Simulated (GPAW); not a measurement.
SmS:

```
Sm S
1.0
     0.00000    2.94000    2.94000
     2.94000    0.00000    2.94000
     2.94000    2.94000    0.00000
Sm S
1 1
Direct
  0.50000 0.50000 0.50000
  0.00000 0.00000 0.00000
```

Base run:

- Program: GPAW 26.7.0
- Functional: PBE
- Potentials or basis: GPAW PAW data sets (gpaw-data 1.2.1)
- Cutoff: 800 eV
- Basis: pw
- k mesh: 8 × 8 × 8
- Occupations: fermi-dirac, width 0.05 eV
- Spin: collinear spin, ferromagnetic start
- Starting moments: [6.5, 0.0] μB

Its results: pressure -1.5 GPa; site moments Sm +5.54; S -0.07 μB.

The run is repeated on the same cell with these changes: moments at the start from [6.5, 0.0] to [5.0, 0.0]; fixed moment from none to 5 μB. What comes out?

Pressure -3.7 GPa; site moments Sm +5.21; S -0.06 μB.

Caveats: one-centre terms of the f shell are cut off; the magnetic or orbital state may not be the lowest; the total moment is fixed, so each spin has its own Fermi level (some runs).

Time and hardware: of two timed runs behind this (PBE single point; inputs of 2 atoms), the shorter needed 63 s of wall time and the longer 82 s, on one thread of AMD EPYC 7R43 (Zen 3) or Intel Xeon 6975P-C (Granite Rapids). The hosts were shared with other jobs.
